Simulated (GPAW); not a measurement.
Crystal: BW2.

```
W B
1.0
    -2.78400    2.78400    2.37200
     2.78400   -2.78400    2.37200
     2.78400    2.78400   -2.37200
W B
4 2
Direct
  0.83080 0.66920 0.50000
  0.33080 0.83080 0.16160
  0.16920 0.33080 0.50000
  0.66920 0.16920 0.83840
  0.75000 0.75000 0.00000
  0.25000 0.25000 0.00000
```

Base run:

```yaml
Program: GPAW 26.7.0
Functional: PBEsol
Potentials_or_basis: PAW data sets generated in the run's folder for this functional
Cutoff: 800 eV
Basis: pw
k_mesh: 5 × 5 × 5
Occupations: fermi-dirac, width 0.05 eV
Spin: no spin polarisation
```

Its results: pressure -3.9 GPa; largest force 0.155 eV/Å.

Q: The run is repeated on the same cell with these changes: functional from PBEsol to LDA; potentials or basis from PAW data sets generated in the run's folder for this functional to the program's PAW data sets (release 1.2.1) made for this functional. What comes out?

A: Pressure -10.5 GPa; largest force 0.106 eV/Å.

Not every run made on this cell is shown here.

Wall-clock times with 6 atoms in the input: LDA band structure, 5.3 min; PBEsol band structure, 5.3 min. They ran on one thread of Arm Neoverse V2. This isn't a like-for-like benchmark. The hosts were shared, so the times are rough.
